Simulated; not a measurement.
SiS2:

```
S Si
1.0
    -2.77961    2.77961    4.33698
     2.77961   -2.77961    4.33698
     2.77961    2.77961   -4.33698
S Si
4 2
Direct
  0.65799 0.62500 0.53299
  0.37500 0.90799 0.03299
  0.87500 0.34201 0.96701
  0.09201 0.12500 0.46701
  0.00000 0.00000 0.00000
  0.75000 0.25000 0.50000
```

The cell comes from a database or a generator and needn't be the stable form of this composition.

Base run:

* Program: an electronic-structure code
* Functional: HSE06
* Potentials or basis: built-in PAW
* Cutoff: 420 eV
* Density cutoff: 1680 eV
* k mesh: 6 × 6 × 6
* Occupations: fermi-dirac, width 0.05 eV
* Spin: no spin polarisation

Its results: band gap on the k mesh 4.21 eV, indirect (least direct gap 4.34 eV); largest force 0.041 eV/Å.

**Question.** The run is repeated on the same cell with these changes: functional from HSE06 to PBE0. What comes out?

**Answer.** Band gap on the k mesh 4.94 eV, indirect (least direct gap 5.06 eV); largest force 0.051 eV/Å.

Caveats: the PAW data sets come from PBE, with cores solved anew for the run's functional, which leaves a small shift of forces and pressure.

Not every run made on this cell is shown here.

Wall-clock times with 6 atoms in the input: HSE06 band structure, 2.7 min; PBE0 band structure, 3.1 min. They ran on one NVIDIA H100 GPU, with 2 threads of AMD EPYC 7R13 (Zen 3). This isn't a like-for-like benchmark. The hosts were shared, and the program was a development build.
